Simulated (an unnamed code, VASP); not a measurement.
## CsH: VASP beside the unnamed code

```
Cs H
1.0
     0.00000    3.19125    3.19125
     3.19125    0.00000    3.19125
     3.19125    3.19125    0.00000
Cs H
1 1
Direct
  0.00000 0.00000 0.00000
  0.50000 0.50000 0.50000
```

Alike in both runs: task single point; functional PBE; k mesh 6 × 6 × 6; occupations gaussian, width 0.1 eV; no spin polarisation.

```csv
,VASP,unnamed code
version,VASP 6.6.1,unnamed code
potentials or method,"VASP PAW PBE potentials, release 64 (Cs_sv, H)","scalar-relativistic, plane waves, PAW"
plane-wave cutoff (eV),520,420
valence electrons in the cell,10,10
```

```tsv
	VASP	unnamed code	unnamed code less VASP
gap on the k mesh at the Fermi level (eV)	2.32	2.33	+0.017
least direct gap on the mesh (eV)	2.32	2.33	+0.017
pressure (GPa)	0.2	0.2	-0.02
```

Caveats: spin-orbit coupling is left out, which moves the levels of the heavy elements. A k mesh can miss the band edges.

Run times:

- unnamed code: 0.99 s of wall time on 1 thread of an Intel Xeon Platinum 8488C (Sapphire Rapids), started by `dft run input.yaml --threads 1 --pin off --max-ram 2048MiB --backend cpu --events-out ev --progress --plain --runs-dir out`.

Each run was timed once on a shared host, so it is rough. A run may also have computed things that aren't shown. The unnamed code was a development build.
